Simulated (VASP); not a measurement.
The system is CuO.

```xyz
6
Lattice="4.1609 0.0000 0.0000 0.0000 4.1609 0.0000 0.0000 0.0000 3.8876" Properties=species:S:1:pos:R:3 pbc="T T T"
Cu    2.0805    0.0000    1.9438
Cu    0.0000    2.0805    1.9438
Cu    0.0000    0.0000    0.0000
O     0.0000    0.0000    1.9438
O     2.0805    0.0000    0.0000
O     0.0000    2.0805    0.0000
```

Measurements of this composition are mostly on another form, of space group No. 15.

```yaml
Program: VASP 6.6.1
Task: single point
Functional: PBEsol
Potentials_or_basis: VASP PAW PBE potentials, release 64 (Cu, O)
Cutoff: 520 eV
k_mesh: 7 × 7 × 7
Occupations: fermi-dirac, width 0.05 eV
Spin: no spin polarisation
```

On this cell: pressure -4.9 GPa; largest force under 0.003 eV/Å; band gap on the k mesh none (metal or under the smearing width).

The same run follows on a disturbed copy (atoms moved at random, drawn with an rms of 0.05 Å):

```
Cu O
1.0
     4.16094    0.00000    0.00000
     0.00000    4.16094    0.00000
     0.00000    0.00000    3.88764
Cu O
3 3
Direct
  0.50463 0.00547 0.48906
  0.99872 0.49951 0.49366
  0.01083 0.99558 0.00008
  0.00346 0.99483 0.50227
  0.50448 0.99361 0.99928
  0.00002 0.49581 0.00912
```

Q: What changes?

A: The energy (extrapolated to zero smearing) moves by +6.3 meV/atom; pressure -4.6 GPa; largest force 0.749 eV/Å; band gap on the k mesh none (metal or under the smearing width).

Forces on the atoms (eV/Å):
```
Cu   0.017 -0.046  0.526
Cu  -0.008 -0.135  0.736
Cu  -0.180  0.010  0.011
O    0.030  0.104 -0.124
O    0.091  0.069 -0.426
O    0.050 -0.001 -0.724
```

Stress tensor (GPa, compression positive):
```
-3.77  0.01  0.00
 0.01 -3.78  0.08
 0.00  0.08 -6.18
```

Caveats: the PAW data sets were made with another functional, which shifts forces and pressure a little; an odd number of electrons without spin polarisation forces a metal; a magnetic or distorted state may lie lower; the run has no spin polarisation; semilocal functionals often make such compounds metallic where correlation or magnetic order opens a gap, which also shifts bond lengths.

Timing: of two timed runs behind this (PBEsol single point; inputs of 6 atoms), the shorter took 63 s of wall time and the longer 3.1 min, on 2 MPI ranks of Intel Xeon Platinum 8488C (Sapphire Rapids). Launch command: `mpirun -np 2 vasp_std > vasp.out`. The hosts were shared, so the times are rough.
